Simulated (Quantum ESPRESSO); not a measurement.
NbB2 under changes of volume

One of the cells (9.089 Å³/atom); the others are scaled copies at fixed shape and fractional positions:

```
Nb B
1.0
     3.08600    0.00000    0.00000
    -1.54300    2.67255    0.00000
     0.00000    0.00000    3.30600
Nb B
1 2
Direct
  0.00000 0.00000 0.00000
  0.66667 0.33333 0.50000
  0.33333 0.66667 0.50000
```

| Property | Result |
| --- | --- |
| Program | Quantum ESPRESSO 7.5 |
| Functional | PBEsol |
| Potentials or basis | GBRV 1.5 PBEsol |
| Cutoff | 612 eV |
| Density cutoff | 4898 eV |
| k mesh | 10 × 10 × 8 |
| Occupations | fermi-dirac, width 0.05 eV |
| Spin | no spin polarisation |

| volume (Å³/atom) | energy over the lowest point (meV/atom) | pressure (GPa) |
| --- | --- | --- |
| 8.543 | 35.65 | 21.4 |
| 8.725 | 15.62 | 13.6 |
| 8.907 | ? | ? |
| 9.089 | 0.00 | 0.2 |
| 9.271 | 2.88 | -5.6 |
| 9.452 | 12.02 | -10.8 |
| 9.634 | 26.79 | -15.5 |

Question: What does the run at 8.907 Å³/atom give?

Answer: Energy over the lowest point 4.01 meV/atom; pressure 6.6 GPa.

Worked out: A Birch-Murnaghan fit of order 3 (a polynomial in V^(-2/3)) to the other rows has its minimum at 9.10 Å³/atom with B0 = V·E''(V) = 302 GPa and B' = 3.9 at fixed shape and positions, which overstates the stiffness. It gives 4.00 meV/atom at 8.907 Å³/atom, against the run's 4.01, and -dE/dV = 6.8 GPa, against 6.6.

Energies are extrapolated to zero smearing.

Cost: 7 timed runs behind this (PBEsol single point; inputs of 3 atoms) took 6.6 to 7.7 s of wall time each (median 7 s), on 2 MPI ranks of Arm Neoverse V2. Launch command: `OMP_NUM_THREADS=1 mpirun -n 2 pw.x -nk 2 -in pw.in > pw.out`. The hosts were shared with other jobs, which can slow a run.
